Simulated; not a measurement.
**YB2: how the free axis answers a strain**

YB2, P6/mmm, a = 3.273 Å, c = 3.826 Å. The structure is a COD entry; whether it is the stable form wasn't checked. The program: PBEsol, PAW, 420 eV, Γ-centred 15×15×12 mesh on 3 atoms, Gaussian smearing 0.10 eV; no spin polarisation. Series: biaxial strain in the a-b plane, c and atoms relaxed; x is the strain in per cent. y is the change of c in per cent of 3.826 Å.

```
x (%) y (%)
 -6.0      ?
 -4.0   2.16
 -2.0   1.07
  0.0   0.00
  2.0  -0.96
  4.0  -1.80
  6.0  -2.60
```

Problem. Fit y = c1 x + c2 x² to the other rows, say what c1 measures, and predict the missing y.

Solution. Least squares on the rows shown. y = −0.4984 x + 0.01101 x². With no stress along c, c1 = −2C13/C33 = -0.498. At x = -6.0 the fit asked for gives 3.39 %. The run gave 3.38 %, so the fit is 0.01 % too high, within the rms miss on the fitted rows (0.02 %).

Wall time of the runs with 3 atoms in the input, where recorded: PBEsol single point, 6.5 s; PBEsol cell relaxation (6 runs), 23 to 31 s each. They ran on one thread (processor not recorded). This isn't a like-for-like benchmark. The program was a development build.
